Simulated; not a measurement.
Runs of the program on RbCl. The structure is cubic, space group Fm-3m (No. 225). Conventional cell: a = 6.548 Å, b = 6.548 Å, c = 6.548 Å, α = 90.00°, β = 90.00°, γ = 90.00°. Around Rb (site symmetry m-3m) lie 6 Cl at 3.27 Å. Cl (site symmetry m-3m) is surrounded by 6 Rb at 3.27 Å.

```csv
task,level,potentials or basis,k mesh,cutoff (eV),basis error allowed,gap on the mesh (eV),pressure (GPa)
single point,HSE06,all-electron PAW datasets made for the crystal,6 × 6 × 6,250,-,6.35,0.9
band structure,PBEsol,"all-electron LAPW, scalar-relativistic",7 × 7 × 7,130,0.001 eV/atom,(a),(b)
band structure,r2SCAN,"all-electron LAPW, scalar-relativistic",7 × 7 × 7,130,0.001 eV/atom,5.65,0.5
band structure,LDA,"all-electron LAPW, scalar-relativistic",7 × 7 × 7,130,0.001 eV/atom,4.60,-1.4
single point,PBE,all-electron PAW datasets made for the crystal,6 × 6 × 6,220,-,5.05,1.2
single point,PBE0,all-electron PAW datasets made for the crystal,6 × 6 × 6,250,-,7.09,0.8
```

Alike in all rows: no spin polarisation; cell as given; smearing fermi-dirac 0.05 eV.

Estimate the missing entries.

(a) 4.89; (b) 0.0.

A k mesh can miss the band edges, and the runs leave out spin-orbit coupling on Rb.

The runs don't all hold the same shells in valence.

Wall time of the runs with 2 atoms in the input: PBE single point, 2.7 s; LDA band structure, 7.5 s; PBEsol band structure, 9.1 s; r2SCAN band structure, 10 s; PBE0 single point, 90 s; HSE06 single point, 91 s. They ran on one thread of Intel Xeon Platinum 8375C (Ice Lake). This isn't a like-for-like benchmark. The hosts were shared with other jobs. The program was a development build.
